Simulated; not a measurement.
Relaxed structure of H2Se on the (001) surface of BN, one molecule per 49.0 Å² (the molecule's atoms stand last):

```xyz
39
Lattice="7.5193 0.0000 0.0000 -3.7597 6.5119 0.0000 0.0000 0.0000 23.4926" Properties=species:S:1:pos:R:3 pbc="T T T"
B     1.2532    0.7235    8.0000
B     0.0000    2.8942    8.0000
B    -1.2532    5.0648    8.0000
B     3.7597    0.7235    8.0000
B     2.5064    2.8942    8.0000
B     1.2532    5.0648    8.0000
B     6.2661    0.7235    8.0000
B     5.0129    2.8942    8.0000
B     3.7597    5.0648    8.0000
N     0.0000    1.4471    8.0000
N    -1.2532    3.6177    8.0000
N    -2.5064    5.7884    8.0000
N     2.5064    1.4471    8.0000
N     1.2532    3.6177    8.0000
N     0.0000    5.7884    8.0000
N     5.0129    1.4471    8.0000
N     3.7597    3.6177    8.0000
N     2.5064    5.7884    8.0000
B     0.0116    1.4273   11.3515
B    -1.2412    3.5983   11.3523
B    -2.4944    5.7687   11.3528
B     2.5180    1.4264   11.3581
B     1.2636    3.5973   11.3443
B     0.0106    5.7688   11.3501
B     5.0253    1.4272   11.3547
B     3.7726    3.5988   11.3516
B     2.5196    5.7698   11.3465
N     1.2651    0.7039   11.3570
N     0.0117    2.8744   11.3476
N    -1.2413    5.0452   11.3519
N     3.7715    0.7036   11.3594
N     2.5181    2.8750   11.3614
N     1.2653    5.0451   11.3430
N     6.2781    0.7040   11.3478
N     5.0248    2.8746   11.3567
N     3.7717    5.0452   11.3463
Se    1.5479    4.9837   14.6793
H     1.9651    4.5756   16.0389
H     2.2307    3.8055   14.1041
```

Method: DFT PBE+D3(BJ), scalar-relativistic, plane waves, PAW. Cutoff 420 eV; k points 3×3×1 on the computed 39-atom cell (Γ-centred); Gaussian smearing, width 0.05 eV; no spin polarisation. The cell repeats along c with a dipole correction in the vacuum.

The slab and the molecular layer are also computed alone at these places.

Question: How does the adsorption energy per molecule split into interaction and deformation?

Answer: E_ads = -0.221 eV: interaction of the rigid parts -0.221 eV, deformation of the slab +0.004 eV, deformation of the molecule with its lateral interactions -0.004 eV.

Question: How much charge moves across the plane at z = 12.73 Å, midway between slab and molecule?

Answer: No net charge (under 0.01 e); half the integral of |Δρ| is 0.04 e.

Wall times, where recorded: PBE+D3(BJ) cell relaxation (4 atoms), 2.4 s; PBE+D3(BJ) single point (3 runs, 3 to 39 atoms), 2.5 to 19 s each; PBE+D3(BJ) relaxation (5 runs, 3 to 39 atoms), 12 s to 4.1 min each. They ran on 4 threads of Arm Neoverse V2 or Intel Xeon 6975P-C (Granite Rapids). Launch command of the longest: `dft run input.yaml --threads 4 --pin off --max-ram 10240MiB --backend cpu --events-out ev --progress --plain --runs-dir out`. The times give a sense of scale, and aren't a controlled comparison. The hosts were shared with other jobs. The program was a development build.
